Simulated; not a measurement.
Defect calculation, host SnSe₂

Method: DFT PBE, scalar-relativistic, plane waves, PAW. (420 eV cutoff, 2×2×2 k-mesh, shifted by half a step, Gaussian smearing of 0.01 eV, collinear spin in charge +1, -1 alone)

Host crystal, relaxed:

```cif
data_structure
_symmetry_space_group_name_H-M 'P 1'
_symmetry_Int_Tables_number 1
_cell_length_a 3.8717
_cell_length_b 3.8717
_cell_length_c 6.9711
_cell_angle_alpha 90.000
_cell_angle_beta 90.000
_cell_angle_gamma 120.000
_cell_volume 90.50
loop_
_atom_site_label
_atom_site_type_symbol
_atom_site_fract_x
_atom_site_fract_y
_atom_site_fract_z
_atom_site_occupancy
Sn1 Sn 0.00000 0.00000 0.00000 1
Se1 Se 0.66667 0.33333 0.77126 1
Se2 Se 0.33333 0.66667 0.22874 1
```

Supercell of 36 atoms, rows in host cell vectors: -2 -2 1; 2 0 1; 0 2 1. Atoms relax at the host's cell from a start displaced at random by 0.05 Å near the defect, so other minima may exist. The cell is small, so energies carry finite-size errors of tenths of an eV. The host's Kohn–Sham gap is 0.68 eV. Atoms are taken from and returned to the elements' standard states. Charged cells are corrected for image charges with the computed static dielectric tensor (mean 15.7) and aligned with the host's potential at far atoms (alignment terms reach 0.16 eV). No band-filling term is added, and the Fermi level counts from the host's valence band top.

Spin-orbit coupling is left out, which matters for the bands and energies of heavy elements. Starting moments were lost in some runs.

The defect is a foreign atom on a Sn site at (0.000, 0.000, 0.000) of the host cell.

```tsv
charge	E_f at the valence band top (eV)	over the neutral state (eV)	moment (μB)	largest move (Å)	atoms near the site
+1	-2.27	0.20	0.50	0.08	3 Se at 2.70 Å, 2 Se at 2.73 Å, 1 Se at 2.74 Å
0	-2.48	0.00	0.00	0.10	3 Se at 2.69 Å, 3 Se at 2.74 Å
-1	-1.81	0.66	0.00	0.07	3 Se at 2.69 Å, 3 Se at 2.72 Å
```

Among the charges computed the stable one is 0 at the valence band top, changing to -1 at 0.66 eV. In charge +1 the extra carrier would gain by moving to a band edge of the host, so it isn't bound in the gap. In charge +1, -1 the cell has partly filled bands: a level of the defect may be part filled, the carrier may sit in the host's bands, or levels may cross between the k points, so transitions that involve it are doubtful. Fractional moments come from partly filled bands of the small cell.

Which element is it? Judge by the nearest distance in charge 0 and covalent radii.
A. Be
B. Si
C. Cs
D. K
E. Hf

E. The nearest neighbour is Se at 2.69 Å, and the summed covalent radii with Se are 2.16 Å for Be, 3.64 Å for Cs, 2.95 Å for Hf, 3.23 Å for K, 2.31 Å for Si, so Hf fits best. Bonds can miss such sums by a tenth of an ångström or more.

Timing: 7 of the runs behind this (inputs of 2 to 36 atoms) took 6.6 s to 5.8 min of wall time each (median 21 s), on 1 to 4 threads of Intel Xeon 6975P-C (Granite Rapids) or virtual AMD Turin (Zen 5), where recorded. For example: PBE single point, 21 s on 4 threads; PBE relaxation (3 runs), 3.4 to 5.8 min each on 4 threads. Launch command of the longest: `dft run input.yaml --threads 4 --pin off --max-ram 10240MiB --backend cpu --events-out ev --progress --plain --runs-dir out`. Each time covers all that its run computed. Some machines were shared with other jobs. The program was a development build.
